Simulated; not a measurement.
BaIn2 (Imma), an elastic constant from a strain scan

The calculation used an electronic-structure code, DFT PBE, scalar-relativistic, plane waves, PAW. Cutoff 420 eV, Γ-centred 10×10×10 k-points, Gaussian smearing of 0.15 eV. No spin polarisation. Energies are free energies at this smearing, counted from the undisturbed cell; pressure is positive in compression.

Zero of the scan (relaxed at this level; it needn't be the usual structure):

```yaml
crystal:
  lattice:
    - [-2.66444, 4.31471, 4.35134]
    - [2.66444, -4.31471, 4.35134]
    - [2.66444, 4.31471, -4.35134]
  atoms:
    - { symbol: Ba, position: [0.70375, 0.45375, 0.25000] }
    - { symbol: Ba, position: [0.29625, 0.54625, 0.75000] }
    - { symbol: In, position: [0.72814, 0.16116, 0.56699] }
    - { symbol: In, position: [0.27186, 0.83884, 0.43301] }
    - { symbol: In, position: [0.09417, 0.16116, 0.93301] }
    - { symbol: In, position: [0.90583, 0.83884, 0.06699] }
```

The cell is strained by ε times the Voigt pattern (0, 0, 1, 0, 0, 0) (xx, yy, zz, yz, xz, xy; engineering shear) with fractional coordinates fixed. The cell holds 6 atoms in V0 = 200.10 Å³. The stress column is τ = (1/V0) dE/dε, got from the stress tensor σ (compression positive) at each point as −det(1 + εP) σ : P(1 + εP)⁻¹, with P the pattern as a tensor.

```
      ε  ΔE (meV/atom)  τ (GPa)
-0.0200          2.348   -1.148
-0.0100          0.585   -0.555
 0.0000          0.000   -0.015
 0.0050          0.116    0.236
 0.0150          1.098    0.700
 0.0200              ?        ?
```

Which combination of elastic constants does this scan measure, and how large is it?

For small ε, τ = τ0 + Kε with K = pᵀCp, which for this pattern is C33 in the Cartesian frame shown. The parabola through τ at ε = -0.0100, 0 and 0.0050 has slope K = 51 GPa at zero. The energies per cell, E = NΔE, of the same two points give K = 2[E(ε₊)/ε₊ − E(ε₋)/ε₋]/[(ε₊ − ε₋)V0] = 52 GPa, in agreement. These are clamped-ion values.

Predict the withheld row at ε = 0.0200 from the harmonic law, and compare.

ΔE = V0(τ0 ε + Kε²/2)/N = 2.081 meV/atom and τ = 1.01 GPa. The calculation gives 1.940 meV/atom and 0.91 GPa: the energy lies 7 % below the harmonic value, as bonds soften when stretched.

Forces appear on the atoms along this scan, and letting them relax would lower the energy and soften the response. In a metal these slopes depend on the k mesh and the smearing.

Cost: 6 runs of about 9.7 core-minutes in all, on Arm Neoverse V1 (shared hosts).